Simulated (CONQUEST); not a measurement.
# HfPd in CONQUEST: convergence with smearing width

The system is HfPd.

```
Hf Pd
1.0
     3.30558    0.00000    0.00000
     0.00000    3.30558    0.00000
     0.00000    0.00000    3.30558
Hf Pd
1 1
Cartesian
  0.0313 3.2019 0.0223
  1.5436 1.6956 1.6267
```

The cell comes from a database or a generator and needn't be the stable form of this composition.

The cell isn't the ideal one: atoms moved at random.

| Item | Value |
| --- | --- |
| Program | CONQUEST 1.3 |
| Task | convergence study |
| Functional | LDA |
| Potentials or basis | PseudoDojo NC LDA, SZP, grid cutoff 120 Ha |
| k mesh | 8 × 8 × 8 |
| Occupations | fermi-dirac, width 0.4 eV |
| Spin | no spin polarisation |

These are the settings of the first run; the series varies smearing width, with any setting tied to it.

Hardware: 1 thread of AMD EPYC 7B13 (Zen 3), on a shared host.

```csv
smearing width,"energy less the tightest run, at zero smearing (meV/atom)",pressure (GPa),largest force (eV/Å),SCF cycles,CPU time (s),peak memory (GiB)
0.4 eV,-9.76,-3.72,0.740,8,58,0.34
0.3 eV,0.41,-4.28,0.723,7,52,0.34
0.2 eV,4.71,-4.69,0.729,7,51,0.34
0.1 eV,1.92,-4.90,0.754,7,52,0.34
0.05 eV,0.43,-4.84,0.762,7,52,0.34
0.025 eV,0.03,-4.82,0.761,8,58,0.34
0.01 eV,0.00,-4.81,0.759,8,58,0.34
0.005 eV,0.00,-4.81,0.757,8,58,0.34
```

Against the tightest run, the energy stays within 1 meV/atom from 0.05 eV on; the pressure stays within 0.1 GPa from 0.1 eV on; the largest force stays within 0.005 eV/Å from 0.1 eV on. Narrower smearing needs a denser k mesh, so at a fixed mesh the narrowest width isn't the most accurate. The tightest run that finished is the yardstick and may itself not be fully converged.

Caveat, for the tightest run too: the atomic basis is small; the basis of atomic orbitals isn't converged, which shifts pressures, moduli and gaps. The run has no spin-orbit coupling, so splittings on Hf are missing.
